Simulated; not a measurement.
Runs of the program on Si. It takes space group Fd-3m (No. 227, cubic). The conventional cell has a = 5.444 Å, b = 5.444 Å, c = 5.444 Å, α = 90.00°, β = 90.00°, γ = 90.00°. Around Si (site symmetry -43m) lie 4 Si at 2.36 Å.

```csv
task,level,cell,smearing,points for each segment of the path,gap on the mesh (eV),pressure (GPa),relaxed volume (Å³/atom)
band structure,LDA,as given,fermi-dirac 0.05 eV,14,(c),-2.1,-
band structure,PBE,as given,fermi-dirac 0.05 eV,14,0.63,1.3,-
relaxation of cell and atoms,LDA,relaxed,fermi-dirac 0.05 eV,-,0.49,0.0,19.70
relaxation of cell and atoms,PBE,relaxed,fermi-dirac 0.05 eV,-,(a),0.0,20.46
band structure,PBEsol,as given,fermi-dirac 0.05 eV,14,(b),-0.5,-
single point,PBE,as given,gaussian 0.011 eV,-,0.63,1.3,-
```

Alike in all rows: potentials or basis built-in PAW; no spin polarisation; k mesh 8 × 8 × 8; cutoff (eV) 420.

Question: Estimate the missing entries.

Answer: (a) 0.65; (b) 0.52; (c) 0.53.

Caveats: the PAW data sets come from PBE, with cores solved anew for the run's functional, which leaves a small shift of forces and pressure (some runs); the plane-wave basis is chosen anew once the cell has moved, so the energies of steps on either side of that aren't comparable (some runs).

A k mesh can miss the band edges.

Time and hardware: 6 timed runs behind this (inputs of 2 atoms) took 0.64 to 1.4 s of wall time each (median 1.1 s), on 2 threads of Intel Xeon Platinum 8488C (Sapphire Rapids). Of these: PBE single point, 0.64 s; PBEsol band structure, 1.1 s; LDA band structure, 1.1 s; PBE cell relaxation, 1.4 s. Each time covers all that its run computed. The hosts were shared, so the times are rough. The program was a development build.
